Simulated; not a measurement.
Is this Ga2Pt structure a true minimum?

It was relaxed at this level from a cell as deposited in COD.

Level of theory: DFT PBE, scalar-relativistic, plane waves, PAW. Cutoff 420 eV; k points 14×14×14 on the computed 3-atom cell (Γ-centred); Gaussian smearing, width 0.10 eV; no spin polarisation.

The cell below (3 atoms, space group Fm-3m (No. 225)) is relaxed within its symmetry.

```
CELL_PARAMETERS angstrom
0.00000 3.00481 3.00481
3.00481 0.00000 3.00481
3.00481 3.00481 0.00000
ATOMIC_POSITIONS crystal
Ga 0.25000 0.25000 0.25000
Ga 0.75000 0.75000 0.75000
Pt 0.00000 0.00000 0.00000
```

For the test a repeat of it with 6 atoms (edges 4.25, 4.25, 7.36 Å) was strained at random (σ = 1.5 % a component), the atoms were moved at random (σ = 0.05 Å), and all was relaxed again on a coarse 6×6×6 mesh (in the run’s order of axes) with 0.20 eV smearing, with no symmetry imposed.

Spin–orbit coupling, which can matter for Pt, is left out.

Question: What happens?

Answer: It returns, within 1 meV/atom of the unmoved cell on that mesh and with the same symmetry when read at 0.1 Å (Immm at 0.01 Å, so small strains and shifts remain). No instability shows in this cell; modes of other wave vectors, which need another repeat, aren't tested.

Wall-clock times, where recorded: PBE single point (6 atoms), 7.2 s; PBE cell relaxation (2 runs, 3 to 6 atoms), 24 s to 3.7 min each. They ran on one thread of Intel Xeon Platinum 8375C (Ice Lake). This isn't a like-for-like benchmark. The hosts were shared, so the times are rough. The program was a development build.
